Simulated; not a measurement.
## YSb: consecutive steps of a trajectory

The calculation used DFT PBE, scalar-relativistic, plane waves, PAW. Cutoff 420 eV, shifted (0.5, 0.5, 0.5 steps) 2×2×2 k-points, Fermi–Dirac smearing of 0.069 eV. The mesh is coarse. No spin polarisation.

16 atoms, starting at 1.02 times the perfect crystal's volume (space group Fm-3m, the cell as given, not relaxed at this level); constant energy, velocities drawn at 800 K, fixed cell; 34 steps of 6 fs. The run is short and not equilibrated. The time step is on the long side.

Positions in Å, velocities in 0.01 Å/fs, forces in eV/Å; dE is the potential energy from the first frame shown.

```xyz
16
Lattice="-6.2310 -6.2310 0.0000 -6.2310 0.0000 -6.2310 0.0000 -6.2310 -6.2310" Properties=species:S:1:pos:R:3:v100:R:3:forces:R:3 pbc="T T T" time_fs=66.00 dE_eV=0.0000 T_K=135
Y    -3.0484   -3.0976   -3.1838   -0.0736    0.0195    0.1955   -0.5046   -0.0450    0.7994
Y    -6.1804   -6.3891   -3.0619    0.0418    0.1137    0.0263   -0.0937    1.0090   -0.0981
Y    -6.1906   -3.1197   -6.0413    0.0634   -0.1443    0.0797    0.0137   -0.3617   -0.7524
Y    -9.4459   -6.0707   -6.4575    0.0318    0.0978    0.0500    0.5810   -0.5086    1.1688
Y    -2.9815   -6.1403   -6.4708   -0.0351   -0.0441   -0.1370   -0.7128   -0.4871    0.7977
Y    -6.2324   -9.3440   -6.1805    0.0549    0.0166   -0.0962    0.0915   -0.0156   -0.4339
Y    -6.3808   -6.2485   -9.2789    0.1046   -0.0372    0.1566    1.0031   -0.0240    0.1004
Y    -9.4997   -9.2665   -9.4033   -0.0019   -0.0948   -0.0083    0.7089   -0.5957    0.2435
Sb   -6.1376   -6.3118   -6.0440    0.0667   -0.0115    0.0813   -0.3523    0.5139   -0.9806
Sb   -3.0264   -3.1898   -6.0572   -0.0037    0.0868   -0.0738   -0.6154    0.8308   -1.4305
Sb   -3.0963   -6.1772   -3.1819   -0.0489    0.0666   -0.2024   -0.3036   -0.1513   -0.3382
Sb    0.0223   -3.0970   -3.0785   -0.0402   -0.1777    0.1289   -0.3711   -0.7881    0.2501
Sb   -6.4531   -3.1121   -3.1289   -0.1986   -0.0327    0.1313    0.7172   -0.1504    0.6536
Sb   -2.9694   -0.0979   -3.1478    0.0307    0.0371   -0.2442   -0.8781    0.8218   -0.8257
Sb   -3.1662   -3.0134   -0.1100   -0.0259    0.1147   -0.0992    0.2812   -0.2472    0.4202
Sb   -0.0157   -0.0500   -0.0080    0.0840   -0.0300    0.0834    0.4350    0.1990    0.4257
16
Lattice="-6.2310 -6.2310 0.0000 -6.2310 0.0000 -6.2310 0.0000 -6.2310 -6.2310" Properties=species:S:1:pos:R:3:v100:R:3:forces:R:3 pbc="T T T" time_fs=72.00 dE_eV=-0.0791 T_K=175
Y    -3.0538   -3.0965   -3.1705   -0.1053    0.0162    0.2422   -0.4701   -0.0570    0.6364
Y    -6.1781   -6.3803   -3.0605    0.0358    0.1756    0.0210   -0.0910    0.8922   -0.0653
Y    -6.1868   -3.1290   -6.0380    0.0642   -0.1661    0.0310    0.0120   -0.3072   -0.7446
Y    -9.4428   -6.0658   -6.4522    0.0692    0.0639    0.1230    0.5676   -0.5323    1.0711
Y    -2.9850   -6.1439   -6.4774   -0.0794   -0.0737   -0.0853   -0.6491   -0.4195    0.7878
Y    -6.2289   -9.3431   -6.1871    0.0593    0.0148   -0.1219    0.0415   -0.0408   -0.3570
Y    -6.3725   -6.2508   -9.2693    0.1674   -0.0386    0.1619    0.9254   -0.0179    0.0615
Y    -9.4984   -9.2734   -9.4033    0.0420   -0.1316    0.0078    0.6372   -0.5363    0.2496
Sb   -6.1341   -6.3118   -6.0405    0.0497    0.0127    0.0346   -0.3608    0.5046   -0.9832
Sb   -3.0275   -3.1834   -6.0636   -0.0323    0.1253   -0.1393   -0.5915    0.7918   -1.3243
Sb   -3.0997   -6.1734   -3.1945   -0.0619    0.0587   -0.2165   -0.2458   -0.1835   -0.2556
Sb    0.0194   -3.1088   -3.0704   -0.0575   -0.2123    0.1398   -0.3582   -0.6680    0.2066
Sb   -6.4640   -3.1143   -3.1201   -0.1632   -0.0397    0.1609    0.7713   -0.1436    0.5935
Sb   -2.9688   -0.0945   -3.1636   -0.0110    0.0756   -0.2818   -0.8752    0.8000   -0.7571
Sb   -3.1673   -3.0069   -0.1153   -0.0120    0.1023   -0.0780    0.3001   -0.2737    0.4724
Sb   -0.0100   -0.0515   -0.0024    0.1035   -0.0207    0.1033    0.3865    0.1913    0.4081
16
Lattice="-6.2310 -6.2310 0.0000 -6.2310 0.0000 -6.2310 0.0000 -6.2310 -6.2310" Properties=species:S:1:pos:R:3:v100:R:3:forces:R:3 pbc="T T T" time_fs=78.00 dE_eV=-0.1908 T_K=232
Y    -3.0610   -3.0957   -3.1547   -0.1346    0.0121    0.2774   -0.4272   -0.0680    0.4429
Y    -6.1761   -6.3680   -3.0594    0.0299    0.2291    0.0178   -0.0893    0.7526   -0.0309
Y    -6.1829   -3.1396   -6.0376    0.0648   -0.1839   -0.0167    0.0070   -0.2399   -0.7189
Y    -9.4376   -6.0630   -6.4427    0.1054    0.0286    0.1886    0.5440   -0.5520    0.9451
Y    -2.9910   -6.1491   -6.4810   -0.1190   -0.0983   -0.0349   -0.5658   -0.3372    0.7602
Y    -6.2253   -9.3423   -6.1951    0.0602    0.0113   -0.1422   -0.0126   -0.0674   -0.2650
Y    -6.3607   -6.2532   -9.2595    0.2243   -0.0395    0.1644    0.8243   -0.0116    0.0156
Y    -9.4947   -9.2823   -9.4023    0.0803   -0.1641    0.0242    0.5412   -0.4614    0.2538
Sb   -6.1317   -6.3103   -6.0399    0.0324    0.0362   -0.0117   -0.3674    0.4831   -0.9660
Sb   -3.0303   -3.1747   -6.0739   -0.0596    0.1617   -0.1991   -0.5541    0.7383   -1.1892
Sb   -3.1037   -6.1702   -3.2079   -0.0719    0.0492   -0.2264   -0.1754   -0.2154   -0.1608
Sb    0.0154   -3.1225   -3.0617   -0.0740   -0.2406    0.1484   -0.3340   -0.5242    0.1550
Sb   -6.4727   -3.1168   -3.1096   -0.1252   -0.0463    0.1871    0.8261   -0.1348    0.5087
Sb   -2.9707   -0.0889   -3.1816   -0.0522    0.1127   -0.3154   -0.8580    0.7581   -0.6572
Sb   -3.1676   -3.0012   -0.1193    0.0026    0.0886   -0.0543    0.3159   -0.3010    0.5269
Sb   -0.0033   -0.0525    0.0044    0.1205   -0.0119    0.1220    0.3254    0.1807    0.3797
16
Lattice="-6.2310 -6.2310 0.0000 -6.2310 0.0000 -6.2310 0.0000 -6.2310 -6.2310" Properties=species:S:1:pos:R:3:v100:R:3:forces:R:3 pbc="T T T" time_fs=84.00 dE_eV=-0.3187 T_K=298
Y    -3.0699   -3.0951   -3.1372   -0.1608    0.0074    0.2994   -0.3773   -0.0762    0.2326
Y    -6.1745   -6.3528   -3.0584    0.0241    0.2732    0.0169   -0.0885    0.5994    0.0036
Y    -6.1790   -3.1511   -6.0400    0.0650   -0.1969   -0.0622   -0.0023   -0.1610   -0.6782
Y    -9.4302   -6.0624   -6.4296    0.1397   -0.0078    0.2453    0.5097   -0.5647    0.7952
Y    -2.9993   -6.1557   -6.4816   -0.1526   -0.1172    0.0132   -0.4665   -0.2429    0.7175
Y    -6.2217   -9.3417   -6.2042    0.0576    0.0060   -0.1560   -0.0676   -0.0944   -0.1605
Y    -6.3456   -6.2556   -9.2496    0.2741   -0.0401    0.1637    0.7055   -0.0059   -0.0369
Y    -9.4888   -9.2931   -9.4004    0.1119   -0.1912    0.0407    0.4268   -0.3718    0.2534
Sb   -6.1303   -6.3074   -6.0420    0.0148    0.0583   -0.0568   -0.3722    0.4490   -0.9287
Sb   -3.0346   -3.1640   -6.0875   -0.0847    0.1952   -0.2519   -0.5043    0.6710   -1.0354
Sb   -3.1083   -6.1675   -3.2217   -0.0785    0.0382   -0.2317   -0.0982   -0.2463   -0.0595
Sb    0.0105   -3.1377   -3.0526   -0.0891   -0.2618    0.1543   -0.3014   -0.3662    0.0969
Sb   -6.4791   -3.1198   -3.0976   -0.0847   -0.0525    0.2088    0.8793   -0.1235    0.4031
Sb   -2.9751   -0.0810   -3.2015   -0.0922    0.1472   -0.3436   -0.8258    0.6945   -0.5267
Sb   -3.1670   -2.9963   -0.1218    0.0179    0.0736   -0.0279    0.3279   -0.3291    0.5826
Sb    0.0044   -0.0529    0.0123    0.1343   -0.0036    0.1391    0.2551    0.1682    0.3411
16
Lattice="-6.2310 -6.2310 0.0000 -6.2310 0.0000 -6.2310 0.0000 -6.2310 -6.2310" Properties=species:S:1:pos:R:3:v100:R:3:forces:R:3 pbc="T T T" time_fs=90.00 dE_eV=-0.4464 T_K=363
Y    -3.0803   -3.0948   -3.1188   -0.1835    0.0023    0.3075   -0.3221   -0.0803    0.0185
Y    -6.1732   -6.3352   -3.0573    0.0183    0.3070    0.0183   -0.0885    0.4403    0.0370
Y    -6.1751   -3.1632   -6.0450    0.0643   -0.2045   -0.1046   -0.0165   -0.0721   -0.6257
Y    -9.4208   -6.0640   -6.4133    0.1714   -0.0446    0.2915    0.4647   -0.5670    0.6246
Y    -3.0094   -6.1632   -6.4794   -0.1793   -0.1297    0.0581   -0.3557   -0.1405    0.6630
Y    -6.2184   -9.3415   -6.2138    0.0515   -0.0010   -0.1628   -0.1199   -0.1206   -0.0461
Y    -6.3278   -6.2580   -9.2398    0.3158   -0.0403    0.1594    0.5745   -0.0013   -0.0955
Y    -9.4813   -9.3053   -9.3974    0.1356   -0.2121    0.0569    0.3013   -0.2688    0.2460
Sb   -6.1299   -6.3033   -6.0467   -0.0029    0.0786   -0.0996   -0.3750    0.4023   -0.8718
Sb   -3.0404   -3.1513   -6.1041   -0.1073    0.2252   -0.2973   -0.4435    0.5903   -0.8713
Sb   -3.1132   -6.1656   -3.2356   -0.0813    0.0258   -0.2321   -0.0202   -0.2755    0.0431
Sb    0.0047   -3.1539   -3.0432   -0.1025   -0.2753    0.1575   -0.2635   -0.2026    0.0338
Sb   -6.4829   -3.1231   -3.0845   -0.0417   -0.0580    0.2251    0.9280   -0.1093    0.2812
Sb   -2.9818   -0.0712   -3.2228   -0.1303    0.1782   -0.3648   -0.7780    0.6086   -0.3672
Sb   -3.1655   -2.9923   -0.1227    0.0337    0.0573    0.0011    0.3355   -0.3577    0.6372
Sb    0.0129   -0.0529    0.0211    0.1446    0.0041    0.1542    0.1792    0.1542    0.2933
16
Lattice="-6.2310 -6.2310 0.0000 -6.2310 0.0000 -6.2310 0.0000 -6.2310 -6.2310" Properties=species:S:1:pos:R:3:v100:R:3:forces:R:3 pbc="T T T" time_fs=96.00 dE_eV=-0.5597 T_K=421
Y    -3.0919   -3.0948   -3.1003   -0.2026   -0.0029    0.3021   -0.2632   -0.0798   -0.1871
Y    -6.1723   -6.3160   -3.0562    0.0126    0.3305    0.0217   -0.0890    0.2817    0.0679
Y    -6.1713   -3.1756   -6.0525    0.0626   -0.2061   -0.1434   -0.0359    0.0251   -0.5646
Y    -9.4096   -6.0677   -6.3946    0.1999   -0.0812    0.3260    0.4094   -0.5560    0.4357
Y    -3.0208   -6.1712   -6.4746   -0.1987   -0.1354    0.0992   -0.2378   -0.0345    0.6000
Y    -6.2155   -9.3418   -6.2237    0.0422   -0.0096   -0.1618   -0.1664   -0.1447    0.0754
Y    -6.3077   -6.2604   -9.2304    0.3487   -0.0403    0.1511    0.4363    0.0012   -0.1592
Y    -9.4725   -9.3185   -9.3935    0.1510   -0.2259    0.0724    0.1724   -0.1545    0.2296
Sb   -6.1306   -6.2980   -6.0539   -0.0208    0.0963   -0.1392   -0.3753    0.3432   -0.7963
Sb   -3.0475   -3.1370   -6.1232   -0.1267    0.2510   -0.3347   -0.3735    0.4972   -0.7033
Sb   -3.1181   -6.1644   -3.2495   -0.0805    0.0121   -0.2276    0.0534   -0.3015    0.1425
Sb   -0.0018   -3.1707   -3.0337   -0.1141   -0.2811    0.1575   -0.2236   -0.0408   -0.0328
Sb   -6.4841   -3.1268   -3.0706    0.0034   -0.0628    0.2353    0.9685   -0.0913    0.1481
Sb   -2.9907   -0.0596   -3.2452   -0.1658    0.2045   -0.3779   -0.7142    0.5014   -0.1807
Sb   -3.1630   -2.9894   -0.1217    0.0497    0.0396    0.0326    0.3379   -0.3860    0.6872
Sb    0.0218   -0.0524    0.0308    0.1512    0.0111    0.1668    0.1010    0.1394    0.2376
16
Lattice="-6.2310 -6.2310 0.0000 -6.2310 0.0000 -6.2310 0.0000 -6.2310 -6.2310" Properties=species:S:1:pos:R:3:v100:R:3:forces:R:3 pbc="T T T" time_fs=102.00 dE_eV=-0.6478 T_K=466
Y    -3.1046   -3.0951   -3.0826   -0.2177   -0.0079    0.2838   -0.2018   -0.0753   -0.3735
Y    -6.1717   -6.2956   -3.0547    0.0068    0.3438    0.0270   -0.0895    0.1277    0.0950
Y    -6.1676   -3.1879   -6.0622    0.0595   -0.2011   -0.1780   -0.0605    0.1280   -0.4973
Y    -9.3968   -6.0737   -6.3742    0.2244   -0.1165    0.3477    0.3450   -0.5297    0.2303
Y    -3.0332   -6.1794   -6.4675   -0.2102   -0.1342    0.1361   -0.1176    0.0695    0.5319
Y    -6.2133   -9.3427   -6.2332    0.0301   -0.0197   -0.1528   -0.2043   -0.1652    0.2010
Y    -6.2859   -6.2628   -9.2217    0.3725   -0.0403    0.1385    0.2950    0.0013   -0.2268
Y    -9.4631   -9.3324   -9.3887    0.1582   -0.2320    0.0865    0.0481   -0.0320    0.2028
Sb   -6.1324   -6.2917   -6.0634   -0.0385    0.1109   -0.1749   -0.3722    0.2727   -0.7037
Sb   -3.0556   -3.1212   -6.1443   -0.1426    0.2722   -0.3641   -0.2966    0.3932   -0.5352
Sb   -3.1228   -6.1641   -3.2630   -0.0764   -0.0028   -0.2187    0.1184   -0.3231    0.2354
Sb   -0.0090   -3.1876   -3.0243   -0.1238   -0.2794    0.1543   -0.1844    0.1140   -0.1016
Sb   -6.4825   -3.1307   -3.0563    0.0501   -0.0666    0.2390    0.9968   -0.0687    0.0089
Sb   -3.0017   -0.0467   -3.2682   -0.1979    0.2254   -0.3815   -0.6346    0.3758    0.0295
Sb   -3.1595   -2.9876   -0.1187    0.0657    0.0206    0.0662    0.3347   -0.4124    0.7279
Sb    0.0310   -0.0516    0.0411    0.1542    0.0173    0.1766    0.0235    0.1242    0.1754
```

**Question.** What is the next frame?

**Answer.**
```xyz
16
Lattice="-6.2310 -6.2310 0.0000 -6.2310 0.0000 -6.2310 0.0000 -6.2310 -6.2310" Properties=species:S:1:pos:R:3:v100:R:3:forces:R:3 pbc="T T T" time_fs=108.00 dE_eV=-0.7038 T_K=495
Y    -3.1181   -3.0957   -3.0663   -0.2288   -0.0126    0.2543   -0.1392   -0.0676   -0.5314
Y    -6.1715   -6.2747   -3.0529    0.0009    0.3474    0.0339   -0.0899   -0.0192    0.1169
Y    -6.1641   -3.1998   -6.0739    0.0546   -0.1893   -0.2080   -0.0899    0.2337   -0.4256
Y    -9.3827   -6.0817   -6.3529    0.2446   -0.1496    0.3555    0.2735   -0.4874    0.0107
Y    -3.0460   -6.1873   -6.4583   -0.2141   -0.1266    0.1684   -0.0001    0.1657    0.4618
Y    -6.2119   -9.3442   -6.2420    0.0159   -0.0310   -0.1356   -0.2315   -0.1808    0.3271
Y    -6.2630   -6.2652   -9.2138    0.3871   -0.0403    0.1215    0.1538   -0.0015   -0.2965
Y    -9.4536   -9.3464   -9.3832    0.1576   -0.2299    0.0985   -0.0646    0.0945    0.1657
Sb   -6.1352   -6.2847   -6.0749   -0.0560    0.1220   -0.2058   -0.3645    0.1926   -0.5967
Sb   -3.0646   -3.1043   -6.1669   -0.1548    0.2882   -0.3857   -0.2152    0.2804   -0.3694
Sb   -3.1272   -6.1648   -3.2757   -0.0695   -0.0185   -0.2055    0.1719   -0.3383    0.3196
Sb   -0.0167   -3.2042   -3.0152   -0.1317   -0.2705    0.1478   -0.1479    0.2580   -0.1715
Sb   -6.4780   -3.1348   -3.0419    0.0978   -0.0692    0.2361    1.0089   -0.0406   -0.1316
Sb   -3.0145   -0.0326   -3.2910   -0.2258    0.2400   -0.3746   -0.5401    0.2367    0.2588
Sb   -3.1551   -2.9869   -0.1137    0.0814    0.0005    0.1015    0.3254   -0.4350    0.7537
Sb    0.0403   -0.0504    0.0520    0.1536    0.0229    0.1834   -0.0507    0.1088    0.1086
```

Cost: 1 run of about 6.3 core-minutes (earlier runs that led there not counted), on Intel Xeon 6975P-C (Granite Rapids) (shared hosts).